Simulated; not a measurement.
Runs of the program on IrO2. The structure is cubic, space group Pa-3 (No. 205). The conventional cell has a = 4.903 Å, b = 4.903 Å, c = 4.903 Å, α = 90.00°, β = 90.00°, γ = 90.00°. Ir (site symmetry -3) is surrounded by 6 O at 2.01 Å. O (site symmetry 3) is surrounded by 3 Ir at 2.01 Å. Measurements of this composition are mostly on another form, of space group No. 136.

| task | level | U | cell | k mesh | hubbard projectors | double counting | points for each segment of the path | target pressure (GPa) | gap on the mesh (eV) | pressure (GPa) | relaxed volume (Å³/atom) | largest force (eV/Å) |
| --- | --- | --- | --- | --- | --- | --- | --- | --- | --- | --- | --- | --- |
| single point | PBEsol+U | Ir d U = 5 eV | as given | 5 × 5 × 5 | ortho-atomic (the default) | fll (the default) | - | - | none | -4.8 | - | 0.13 |
| band structure | PBE | - | as given | 5 × 5 × 5 | - | - | 10 | - | none | 2.9 | - | 0.03 |
| single point | PBEsol+U | Ir d U = 3 eV | as given | 5 × 5 × 5 | ortho-atomic (the default) | fll (the default) | - | - | none | -6.6 | - | 0.03 |
| single point | PBEsol+U | Ir d U = 6 eV | as given | 5 × 5 × 5 | ortho-atomic (the default) | fll (the default) | - | - | none | (a) | - | 0.19 |
| relaxation of cell and atoms | PBEsol+D4 | - | relaxed | 6 × 6 × 6 | - | - | - | - | none | 0.0 | 9.49 | - |
| single point | PBEsol+U | Ir d U = 2 eV | as given | 5 × 5 × 5 | ortho-atomic (the default) | fll (the default) | - | - | none | -7.3 | - | 0.01 |
| single point | PBE | - | as given | 5 × 5 × 5 | - | - | - | - | none | 2.9 | - | 0.03 |
| single point | PBEsol | - | as given | 5 × 5 × 5 | - | - | - | - | none | -8.0 | - | (b) |
| single point | PBEsol+U | Ir d U = 4 eV | as given | 5 × 5 × 5 | ortho-atomic (the default) | fll (the default) | - | - | none | -5.8 | - | 0.08 |
| relaxation of cell and atoms | LDA | - | relaxed to 2 GPa | 5 × 5 × 5 | - | - | - | 2 | none | 2.0 | - | - |
| single point | PBEsol+U | Ir d U = 8 eV | as given | 5 × 5 × 5 | ortho-atomic (the default) | fll (the default) | - | - | none | (d) | - | (c) |
| relaxation of cell and atoms | LDA | - | relaxed | 5 × 5 × 5 | - | - | - | - | none | 0.0 | 9.37 | - |

Alike in all rows: potentials or basis built-in PAW; no spin polarisation; cutoff (eV) 420; smearing fermi-dirac 0.05 eV.

Problem. Fill in the values left out.

Solution. (a) -3.5; (b) 0.07; (c) 0.33; (d) -0.4.

Caveats: the PAW data sets come from PBE, with cores solved anew for the run's functional, which leaves a small shift of forces and pressure (some runs); U without spin polarisation on a metal has little footing (some runs); the plane-wave basis is chosen anew once the cell has moved, so the energies of steps on either side of that aren't comparable (some runs); spin-orbit coupling is left out, which moves the levels of the heavy elements (some runs); pairwise dispersion overbinds metals, which lowers pressure and volume (some runs).

A k mesh can miss the band edges, and the runs leave out spin-orbit coupling on Ir.

A gap of «none» marks a metal or a gap under the smearing width.

Wall-clock times with 12 atoms in the input: PBEsol single point, 1.9 s; PBE single point, 2.4 s; PBEsol+U single point (6 runs), 2.9 to 3.5 s each; LDA cell relaxation (2 runs), 6.6 to 12 s each; PBE band structure, 13 s; PBEsol+D4 cell relaxation, 25 s. They ran on 4 threads of various Arm Neoverse and Intel Xeon processors. Launch command: `dft run input.yaml --threads 4 --pin off --max-ram 11264MiB --backend cpu --events-out ev --progress --plain --runs-dir out`. Each time covers all that its run computed. The hosts were shared, so the times are rough. The program was a development build.
